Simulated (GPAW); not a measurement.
# SiRu (Pm-3m) in GPAW: notebook

The runs below take SiRu through band structure, with PBEsol.

All numbers are computed with GPAW 26.7.0; they aren't measurements. Logs are shortened: lines on timing, memory, paths and dates and some standing lists are left out, and cuts for length are marked. The log counts tension as positive stress, the text compression.

### Step 1. The structure

It takes space group Pm-3m (No. 221, cubic). Conventional cell: a = 2.916 Å, b = 2.916 Å, c = 2.916 Å, α = 90.00°, β = 90.00°, γ = 90.00°. Ru (site symmetry m-3m) has 8 Si at 2.53 Å as nearest neighbours. Si (site symmetry m-3m) is surrounded by 8 Ru at 2.53 Å.

The cell comes from a database or a generator and needn't be the stable form of this composition.

### Step 2. Band structure, PBEsol

Input file run.py:

```python
from ase import Atoms
from ase.dft.bandgap import bandgap
from ase.io import write
from ase.units import GPa
from gpaw import GPAW, PW, setup_paths

setup_paths.insert(0, '.')

atoms = Atoms(['Ru', 'Si'],
              cell=[[2.91612407, 0.0, 0.0],
                    [0.0, 2.91612407, 0.0],
                    [0.0, 0.0, 2.91612407]],
              scaled_positions=[[0.0, 0.0, 0.0],
                                [0.5, 0.5, 0.5]],
              pbc=True)

calc = GPAW(mode=PW(600),
            xc='PBEsol',
            kpts={'size': (9, 9, 9), 'gamma': True},
            occupations={'name': 'fermi-dirac', 'width': 0.05},
            nbands=20,
            convergence={'density': 1e-05, 'energy': 1e-05},
            maxiter=150,
            txt='gpaw.txt')
atoms.calc = calc
energy = atoms.get_potential_energy()
forces = atoms.get_forces()
stress = atoms.get_stress()
calc.write('gs.gpw')
write('result.traj', atoms)
print(f'Energy: {energy:.6f} eV')
print('Forces (eV/A):')
print(forces.round(4))
print('Stress (GPa):', (stress / GPa).round(3))
print('Fermi level:', round(calc.get_fermi_level(), 4), 'eV')
print(f'Gap: {bandgap(calc)[0]:.4f} eV, direct: {bandgap(calc, direct=True)[0]:.4f} eV')

path = atoms.cell.bandpath('GXMGRX,MR', npoints=100, eps=1e-4)
bs_calc = calc.fixed_density(kpts=path, symmetry='off', nbands=30,
                             convergence={'bands': 'CBM+6.0', 'eigenstates': 1e-6}, txt='bands.txt')
bs = bs_calc.band_structure()
bs.write('bs.json')
print(f'Gap on the path: {bandgap(bs_calc)[0]:.4f} eV')
```

Potentials or basis: PAW data sets generated in the run's folder for this functional, pw.

Run with:

```bash
gpaw-setup -f PBEsol Ru Si
OMP_NUM_THREADS=1 python run.py
```

gpaw.txt:

```text
__  _  _
 | _ |_)|_||  |
 |__||  | ||/\| - 26.7.0

Input parameters:
  mode=PW(ecut=600.0),
  convergence={'density': 1e-05, 'energy': 1e-05},
  kpts=MonkhorstPack(size=(9, 9, 9), gamma=True),
  maxiter=150,
  nbands=20,
  occupations=Occupations(name='fermi-dirac', width=0.05),
  xc=XC(name='PBEsol')

Diagonalizing LCAO Hamiltonian
Converting LCAO to pw mode
   .------.
  /|      |
 * |      |
 | | Si   |
 | .------.
 |/      /
 Ru-----*

Atoms  # Å, Bohr magnetons
|   | symbol |        x |        y |        z |    initial magnetic moments |
|---|--------|----------|----------|----------|-----------------------------|
| 0 |     Ru | 0.000000 | 0.000000 | 0.000000 | ( 0.0000,  0.0000,  0.0000) |
| 1 |     Si | 1.458062 | 1.458062 | 1.458062 | ( 0.0000,  0.0000,  0.0000) |

Unit cell  # Å
| periodic |        x |        y |        z |  lengths |    angles |
|----------|----------|----------|----------|----------|-----------|
|      yes | 2.916124 | 0.000000 | 0.000000 | 2.916124 | 90.000000 |
|      yes | 0.000000 | 2.916124 | 0.000000 | 2.916124 | 90.000000 |
|      yes | 0.000000 | 0.000000 | 2.916124 | 2.916124 | 90.000000 |

Number of symmetries: 48
Symmetry operations  # r_c * U_cc + t_c -> r_c
|    | kind |            matrix            |
|----|------|------------------------------|
|  0 |  E   |  1, 0, 0,  0, 1, 0,  0, 0, 1 |
|  1 |  σ   |  1, 0, 0,  0, 1, 0,  0, 0,-1 |
|  2 |  σ   |  1, 0, 0,  0, 0, 1,  0, 1, 0 |
|  3 |  C4  |  1, 0, 0,  0, 0, 1,  0,-1, 0 |
|  4 |  C4  |  1, 0, 0,  0, 0,-1,  0, 1, 0 |
|  5 |  σ   |  1, 0, 0,  0, 0,-1,  0,-1, 0 |
|  6 |  σ   |  1, 0, 0,  0,-1, 0,  0, 0, 1 |
|  7 |  C2  |  1, 0, 0,  0,-1, 0,  0, 0,-1 |
|  8 |  σ   |  0, 1, 0,  1, 0, 0,  0, 0, 1 |
|  9 |  C2  |  0, 1, 0,  1, 0, 0,  0, 0,-1 |
| 10 |  C3  |  0, 1, 0,  0, 0, 1,  1, 0, 0 |
| 11 |  S6  |  0, 1, 0,  0, 0, 1, -1, 0, 0 |
| 12 |  S6  |  0, 1, 0,  0, 0,-1,  1, 0, 0 |
| 13 |  C3  |  0, 1, 0,  0, 0,-1, -1, 0, 0 |
| 14 |  C4  |  0, 1, 0, -1, 0, 0,  0, 0, 1 |
| 15 |  S4  |  0, 1, 0, -1, 0, 0,  0, 0,-1 |
| 16 |  C3  |  0, 0, 1,  1, 0, 0,  0, 1, 0 |
| 17 |  S6  |  0, 0, 1,  1, 0, 0,  0,-1, 0 |
| 18 |  σ   |  0, 0, 1,  0, 1, 0,  1, 0, 0 |
| 19 |  C4  |  0, 0, 1,  0, 1, 0, -1, 0, 0 |
| 20 |  C2  |  0, 0, 1,  0,-1, 0,  1, 0, 0 |
| 21 |  S4  |  0, 0, 1,  0,-1, 0, -1, 0, 0 |
| 22 |  S6  |  0, 0, 1, -1, 0, 0,  0, 1, 0 |
| 23 |  C3  |  0, 0, 1, -1, 0, 0,  0,-1, 0 |
| 24 |  S6  |  0, 0,-1,  1, 0, 0,  0, 1, 0 |
| 25 |  C3  |  0, 0,-1,  1, 0, 0,  0,-1, 0 |
| 26 |  C4  |  0, 0,-1,  0, 1, 0,  1, 0, 0 |
| 27 |  σ   |  0, 0,-1,  0, 1, 0, -1, 0, 0 |
| 28 |  S4  |  0, 0,-1,  0,-1, 0,  1, 0, 0 |
| 29 |  C2  |  0, 0,-1,  0,-1, 0, -1, 0, 0 |
| 30 |  C3  |  0, 0,-1, -1, 0, 0,  0, 1, 0 |
| 31 |  S6  |  0, 0,-1, -1, 0, 0,  0,-1, 0 |
| 32 |  C4  |  0,-1, 0,  1, 0, 0,  0, 0, 1 |
| 33 |  S4  |  0,-1, 0,  1, 0, 0,  0, 0,-1 |
| 34 |  S6  |  0,-1, 0,  0, 0, 1,  1, 0, 0 |
| 35 |  C3  |  0,-1, 0,  0, 0, 1, -1, 0, 0 |
| 36 |  C3  |  0,-1, 0,  0, 0,-1,  1, 0, 0 |
| 37 |  S6  |  0,-1, 0,  0, 0,-1, -1, 0, 0 |
| 38 |  σ   |  0,-1, 0, -1, 0, 0,  0, 0, 1 |
| 39 |  C2  |  0,-1, 0, -1, 0, 0,  0, 0,-1 |
| 40 |  σ   | -1, 0, 0,  0, 1, 0,  0, 0, 1 |
| 41 |  C2  | -1, 0, 0,  0, 1, 0,  0, 0,-1 |
| 42 |  C2  | -1, 0, 0,  0, 0, 1,  0, 1, 0 |
| 43 |  S4  | -1, 0, 0,  0, 0, 1,  0,-1, 0 |
| 44 |  S4  | -1, 0, 0,  0, 0,-1,  0, 1, 0 |
| 45 |  C2  | -1, 0, 0,  0, 0,-1,  0,-1, 0 |
| 46 |  C2  | -1, 0, 0,  0,-1, 0,  0, 0, 1 |
| 47 |  i   | -1, 0, 0,  0,-1, 0,  0, 0,-1 |

BZ-sampling:
  Number of BZ points: 729
  Number of IBZ points: 35

  Monkhorst-Pack size: [9, 9, 9]
  Monkhorst-Pack shift: [0, 0, 0]

K-points  # in reciprocal-cell coordinates
|     |                                coordinates |     weight |
|-----|--------------------------------------------|------------|
|   0 | (  0.00000000,   0.00000000,   0.00000000) | 0.00137174 |
|   1 | (  0.11111111,   0.00000000,   0.00000000) | 0.00823045 |
|   2 | (  0.11111111,   0.11111111,   0.00000000) | 0.01646091 |
|   3 | (  0.11111111,   0.11111111,   0.11111111) | 0.01097394 |
|   4 | (  0.22222222,   0.00000000,   0.00000000) | 0.00823045 |
|   5 | (  0.22222222,   0.11111111,   0.00000000) | 0.03292181 |
|   6 | (  0.22222222,   0.11111111,   0.11111111) | 0.03292181 |
|   7 | (  0.22222222,   0.22222222,   0.00000000) | 0.01646091 |
|   8 | (  0.22222222,   0.22222222,   0.11111111) | 0.03292181 |
|   9 | (  0.22222222,   0.22222222,   0.22222222) | 0.01097394 |
| ... |                                            |            |
|  34 | (  0.44444444,   0.44444444,   0.44444444) | 0.01097394 |

Plane wave coefficients: 849
Cutoff: 600.0 eV

Spin-components: 1 (collinear spins)
Bands:           20
Projectors:      11
Spin-degeneracy: 2
Datatype:        complex128

Parallelization:
  kpt:    1
  domain: 1
  band:   1

Density:
  Valence electrons: 20.0
  Components: 1
  Grid points: [18 18 18]
  Charge: 0.0  # |e|

Potential:
  Grid points: [18 18 18]

species:
  Ru:
    name:    Ruthenium
    Z:       44.0
    valence: 16
    core:    28
    charge:  0.0  # [|e|]
    compensation charges:
      type: gauss
      rc: 0.39  # [Å]
      lmax: 2
    cutoffs:
      filter: 2.16  # [Å]
      core: 1.30  # [Å]
    projectors
    | kind |    occ | energy [eV] | rcut [Å] |
    |------|--------|-------------|----------|
    |   4s |  2.000 |     -76.260 |    1.281 |
    |   5s |  1.000 |      -4.265 |    1.281 |
    |   4p |  6.000 |     -46.387 |    1.286 |
    |   5p |  0.000 |      -0.866 |    1.286 |
    |   4d |  7.000 |      -5.218 |    1.254 |
    |    d |        |      21.994 |    1.254 |

    Using partial waves for Ru as LCAO basis

  Si:
    name:    Silicon
    Z:       14.0
    valence: 4
    core:    10
    charge:  0.0  # [|e|]
    compensation charges:
      type: gauss
      rc: 0.33  # [Å]
      lmax: 2
    cutoffs:
      filter: 1.86  # [Å]
      core: 2.06  # [Å]
    projectors
    | kind |    occ | energy [eV] | rcut [Å] |
    |------|--------|-------------|----------|
    |   3s |  2.000 |     -10.768 |    1.058 |
    |   3p |  2.000 |      -4.057 |    1.058 |
    |    s |        |      16.444 |    1.058 |
    |    p |        |      23.155 |    1.058 |
    |    d |        |       0.000 |    1.058 |

    Using partial waves for Si as LCAO basis

Reference energy: -131053.735456  # eV

eigensolver:
  PPCG
  Converge bands: occupied
  niter=2

density mixing:
  MSR1-Mixer
  Pratt-step length: 0.05
  Maximum mixing coefficient: 0.75
  Old densities: 10
  SVD Regularization: 0.005
  Good broyden scale: 1.0
  Trust region scale: 1.0
  Backstep threshold: 4.0
  History deletion threshold: 6.0
  Fourier metric: weight=20.0, sigma=0.015

occupation numbers:
  Fermi-Dirac:
    width: 0.0500  # eV

poisson solver:
  ecut: 4800.0  # eV

xc functional:
  name: PBEsol with 2 nearest neighbor stencil

convergence criteria:
[... 6 lines left out ...]
|iter     | |      energy | eigst |  dens |
|---------|-|-------------|-------|-------|
|iter:   1| |  -18.374969 | +0.50 |       |
|iter:   2| |  -18.082132 | -2.47 | -1.04 |
|iter:   3| |  -17.521528 | -1.81 | -1.12 |
|iter:   4| |  -17.507930 | -3.45 | -1.67 |
|iter:   5| |  -17.505206 | -3.63 | -1.93 |
|iter:   6| |  -17.505331 | -4.99 | -2.76 |
|iter:   7| |  -17.505363c| -5.80 | -3.23 |
|iter:   8| |  -17.505364c| -8.14c| -4.18 |
|iter:   9| |  -17.505365c| -7.51c| -4.55 |
|iter:  10| |  -17.505365c| -8.62c| -5.95c|

Converged in 10 steps
Energy contributions relative to reference atoms: (reference = -131053.735456)

Energy contributions:
  Kinetic:           5.118925
  Coulomb:          -5.330908
  Zero:             -0.269587
  External:          0.000000
  Xc:              -17.022141
  Entropy:          -0.003308
  Spinorbit:         0.000000
  ----------------------------
  Free energy:     -17.507019
  Extrapolated:    -17.505365

dipole moment: (-10.157667, -10.157667, -10.157667)  # |e|*Ang

Fermi level: 13.284
Eigenvalues  # (at kpt = [0.000, 0.000, 0.000])
| band index |      eig [eV] | occ [0-2] |
|------------|---------------|-----------|
|          0 |       -59.583 |     2.000 |
|        ... |               |           |
|          2 |       -29.571 |     2.000 |
|          3 |       -29.571 |     2.000 |
|          4 |         0.051 |     2.000 |
|          5 |         8.087 |     2.000 |
|          6 |         8.087 |     2.000 |
|          7 |        12.350 |     2.000 |
[... 8 lines left out ...]
|         16 |        32.610 |     0.000 |
|         17 |        32.644 |     0.000 |
|        ... |               |           |
|         19 |        32.644 |     0.000 |

No gap
No difference between direct/indirect transitions

Forces  # eV/Ang
|        x |       y |       z |
|----------|---------|---------|
|  0.00000 | 0.00000 | 0.00000 |  # Ru   0
| -0.00000 | 0.00000 | 0.00000 |  # Si   1

Stress tensor  # eV/Ang^3
|        x |        y |        z |
|----------|----------|----------|
| 0.001342 | 0.000000 | 0.000000 |
| 0.000000 | 0.001342 | 0.000000 |
| 0.000000 | 0.000000 | 0.001342 |

# Writing to gs.gpw (mode='')
```

Wall time 19 s (1 thread of Intel Xeon 6975P-C (Granite Rapids), shared host); peak memory 0.22 GiB.

What came out:

```yaml
Free_energy: -17.5070 eV
Pressure: -0.2 GPa
Band_gap_along_the_path: none (metal or under the smearing width)
```

Levels at the corners of the path, in eV from the Fermi level:
| point | band 6 | band 7 | band 8 | band 9 | band 10 | band 11 | band 12 | band 13 | band 14 |
| --- | --- | --- | --- | --- | --- | --- | --- | --- | --- |
| Γ | -5.20 | -5.20 | -0.93 | -0.93 | -0.93 | 2.61 | 2.61 | 2.61 | 9.35 |
| X | -8.36 | -4.21 | -3.36 | -3.36 | -0.59 | 1.10 | 5.39 | 8.86 | 8.86 |
| M | -4.60 | -4.30 | -4.30 | -2.52 | -2.52 | 0.60 | 3.28 | 4.38 | 5.96 |
| Γ | -5.20 | -5.20 | -0.93 | -0.93 | -0.93 | 2.61 | 2.61 | 2.61 | 9.35 |
| R | -7.13 | -7.13 | -3.24 | 0.70 | 0.70 | 2.75 | 2.75 | 2.75 | 6.43 |
| X | -8.36 | -4.21 | -3.36 | -3.36 | -0.59 | 1.10 | 5.39 | 8.86 | 8.86 |
| M | -4.60 | -4.30 | -4.30 | -2.52 | -2.52 | 0.60 | 3.28 | 4.38 | 5.96 |
| R | -7.13 | -7.13 | -3.24 | 0.70 | 0.70 | 2.75 | 2.75 | 2.75 | 6.43 |

### Step 3. Band structure, PBEsol, spin-orbit coupling, no magnetisation

run.py: that of step 2 with these lines changed.

```diff
@@ -1 +1,2 @@
+import numpy as np
 from ase import Atoms
@@ -5,2 +6,3 @@
 from gpaw import GPAW, PW, setup_paths
+from gpaw.spinorbit import soc_eigenstates
 
@@ -43 +45,7 @@
 print(f'Gap on the path: {bandgap(bs_calc)[0]:.4f} eV')
+
+soc = soc_eigenstates(bs_calc, theta=90, phi=0)
+np.savetxt('soc_bands.dat', soc.eigenvalues(), fmt='%.4f')
+mesh = soc_eigenstates('gs.gpw', theta=90, phi=0)
+np.savetxt('soc_mesh.dat', mesh.eigenvalues(), fmt='%.4f')
+print('Fermi level with spin-orbit coupling:', round(mesh.fermi_level, 4), 'eV')
```

Potentials or basis: PAW data sets generated in the run's folder for this functional, pw.

Run with:

```bash
gpaw-setup -f PBEsol Ru Si
OMP_NUM_THREADS=1 python run.py
```

It took 21 s on 1 thread of Intel Xeon 6975P-C (Granite Rapids), shared host; peak memory 0.28 GiB.

Results (log left out):

| Quantity | Value |
| --- | --- |
| Free energy | -17.5070 eV |
| Pressure | -0.2 GPa |
| Band gap along the path | none (metal or under the smearing width) |

Levels at the corners of the path, in eV from the Fermi level:
```
point  band 17  band 18  band 19  band 20  band 21  band 22  band 23  band 24
    Γ    -1.00    -1.00    -0.78    -0.78     2.44     2.44     2.71     2.71
    X    -3.30    -3.30    -0.58    -0.58     1.11     1.11     5.40     5.40
    M    -2.57    -2.57    -2.46    -2.46     0.60     0.60     3.30     3.30
    Γ    -1.00    -1.00    -0.78    -0.78     2.44     2.44     2.71     2.71
    R     0.71     0.71     0.71     0.71     2.37     2.37     2.96     2.96
    X    -3.30    -3.30    -0.58    -0.58     1.11     1.11     5.40     5.40
    M    -2.57    -2.57    -2.46    -2.46     0.60     0.60     3.30     3.30
    R     0.71     0.71     0.71     0.71     2.37     2.37     2.96     2.96
```

Caveat: spin-orbit coupling was added after a scalar SCF, so levels and gaps hold it while energy, forces, pressure and moments don't; this program's spin-orbit splittings come out too wide for heavy elements.
